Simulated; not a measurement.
**CaF2: how the free axis answers a strain**

CaF2, Fm-3m, a = 5.512 Å. The program: PBE, PAW, 420 eV, Γ-centred 6×6×4 mesh on 6 atoms, Gaussian smearing 0.02 eV; no spin polarisation. Series: biaxial strain in the a-b plane, c and atoms relaxed; x is the strain in per cent. The axes a, b, c are those of the computed cell (3.897, 3.897, 5.512 Å), along [1 1 0], [-1 1 0], [0 0 1] of the cell named above. y is the change of c in per cent of 5.512 Å.

```tsv
x (%)	y (%)
-6.0	3.55
-4.0	2.26
-2.0	?
0.0	0.00
2.0	-0.98
4.0	-1.81
6.0	-2.51
```

Task: Fit y = c1 x + c2 x² to the other rows, say what c1 measures, and predict the missing y.

Result: Least squares on the rows shown. y = −0.5066 x + 0.01435 x². With no stress along c, c1 = −2C12/C11 = -0.507. At x = -2.0 the fit asked for gives 1.07 %. The run gave 1.06 %, so the fit is 0.01 % too high, within the rms miss on the fitted rows (0.01 %).

Timing: 14 of the runs behind this needed 3.5 to 13 s of wall time each (median 5.7 s), on one thread of Intel Xeon 6975P-C (Granite Rapids) or Intel Xeon Platinum 8259CL (Skylake/Cascade Lake). Shared hosts; development build.
